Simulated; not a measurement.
## HfTaN2: the effect of Hubbard term

Crystal: HfTaN2.

```
CELL_PARAMETERS angstrom
1.58632 0.91586 5.13439
-1.58632 0.91586 5.13439
0.00000 -1.83172 5.13439
ATOMIC_POSITIONS crystal
Ta 0.50000 0.50000 0.50000
Hf 0.00000 0.00000 0.00000
N 0.74970 0.74970 0.74970
N 0.25030 0.25030 0.25030
```

The cell comes from a database or a generator and needn't be the stable form of this composition.

Alike in all runs:

| Item | Value |
| --- | --- |
| Program | unnamed code |
| Task | density of states |
| Functional | PBEsol |
| Potentials or basis | all-electron LAPW, scalar-relativistic |
| Cutoff | 324 eV (chosen from the basis error) |
| Basis error allowed | 0.002 eV/atom |
| k mesh | 10 × 10 × 10 |
| Occupations | fermi-dirac, width 0.05 eV |
| Spin | no spin polarisation |

| Hubbard term | pressure (GPa) | largest force (eV/Å) |
| --- | --- | --- |
| none | -7.7 | 0.26 |
| Hf d U = 2 eV, Ta d U = 2 eV | -5.2 | 0.11 |
| Hf d U = 4 eV, Ta d U = 4 eV | -2.5 | 0.10 |
| Hf d U = 6 eV, Ta d U = 6 eV | 0.8 | 0.37 |
| Hf d U = 8 eV, Ta d U = 8 eV | ? | ? |

Problem. What does the run with Hubbard term Hf d U = 8 eV, Ta d U = 8 eV give?

Solution. Pressure 8.6 GPa; largest force 0.66 eV/Å.

Worked out: A parabola through the other rows of the pressure, of slope 1.91 GPa per eV there, extrapolates to 4.4 GPa, against the run's 8.6. A parabola through the other rows of the largest force, of slope 0.279 eV/Å per eV there, extrapolates to 0.82 eV/Å, against the run's 0.66.

Caveats: U is the effective U less J, on atomic orbitals that reach past the spheres (some runs); U without spin polarisation on a metal has little footing (some runs).

Time and hardware: 5 timed runs behind this (inputs of 4 atoms) took 64 s to 8.1 min of wall time each (median 76 s), on 2 threads of Arm Neoverse V2. Launch command: `dft run input.yaml --threads 2 --pin off --max-ram 8192MiB --backend cpu --events-out ev --progress --plain --runs-dir out`. The hosts were shared, and the program was a development build.
